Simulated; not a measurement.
Cs3Sb: single point with PBE

Crystal: Cs3Sb.

```
Cs Sb
1.0
     0.00000    4.62278    4.62278
     4.62278    0.00000    4.62278
     4.62278    4.62278    0.00000
Cs Sb
3 1
Direct
  0.50000 0.50000 0.50000
  0.25000 0.25000 0.25000
  0.75000 0.75000 0.75000
  0.00000 0.00000 0.00000
```

The cell comes from a database or a generator and needn't be the stable form of this composition.

* Program: an electronic-structure code
* Task: single point
* Functional: PBE
* Potentials or basis: built-in PAW
* Cutoff: 420 eV (not typed: the program's choice for these potentials)
* k mesh: 5 × 5 × 5
* Occupations: fermi-dirac, width 0.05 eV
* Spin: no spin polarisation

```json
{
 "Pressure": "0.3 GPa",
 "Band gap on the k mesh": "0.76 eV, indirect (least direct gap 1.10 eV)"
}
```

Levels at points of the mesh, in eV from the valence-band top:
| k point | band 17 | band 18 | band 19 | band 20 | band 21 | band 22 | band 23 | band 24 | band 25 | band 26 |
| --- | --- | --- | --- | --- | --- | --- | --- | --- | --- | --- |
| (0.00, 0.00, 0.00) | -9.16 | -7.18 | -0.35 | -0.35 | -0.35 | 0.76 | 1.23 | 1.23 | 3.24 | 3.24 |

Wall time 2.2 s on 2 threads of Arm Neoverse V1 (shared host), peak memory 0.46 GiB.

Caveat: odd divisions of the mesh miss points on the zone boundary, where band edges often lie, so the gap on the mesh can be too wide; spin-orbit coupling is left out, which moves the levels of the heavy elements. As with any semilocal functional, this PBE gap is likely too small.
